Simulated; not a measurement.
Choice of functional: TiPt

```yaml
crystal:
  lattice:
    - [3.19200, 0.00000, 0.00000]
    - [0.00000, 3.19200, 0.00000]
    - [0.00000, 0.00000, 3.19200]
  atoms:
    - { symbol: Ti, position: [0.50000, 0.50000, 0.50000] }
    - { symbol: Pt, position: [0.00000, 0.00000, 0.00000] }
```

Atoms are numbered in the order listed.

The cell is COD entry 1523470, as deposited and not checked against the literature; nothing was relaxed.

No spin–orbit coupling, which matters for the heavy atoms here.

One fixed cell is solved with several functionals by LAPW (all electrons), scalar-relativistically. A positive pressure means that the functional wants a larger cell.

The runs use a Γ-centred 10×10×10 k mesh, Fermi–Dirac smearing of 0.05 eV, basis error target 0.5 meV/atom, no spin polarisation.

| setting | P (GPa) | lowest level at Γ above −25 eV, from the valence-band top or, without a gap, the Fermi level (eV) |
| --- | --- | --- |
| PBE | -1.95 | -8.58 |
| LDA | -13.34 | -8.57 |
| PBEsol | -8.78 | -8.62 |
| r²SCAN | -5.30 | -9.10 |

Cost: 4 timed runs behind this (inputs of 2 atoms) took 18 to 37 s of wall time each, on one thread of Arm Neoverse V1 (where recorded). Launch command: `dft run input.yaml --threads 1 --pin off --max-ram 2048MiB --backend cpu --events-out ev --progress --plain --runs-dir out`. Some hosts were shared with other jobs. The program was a development build.
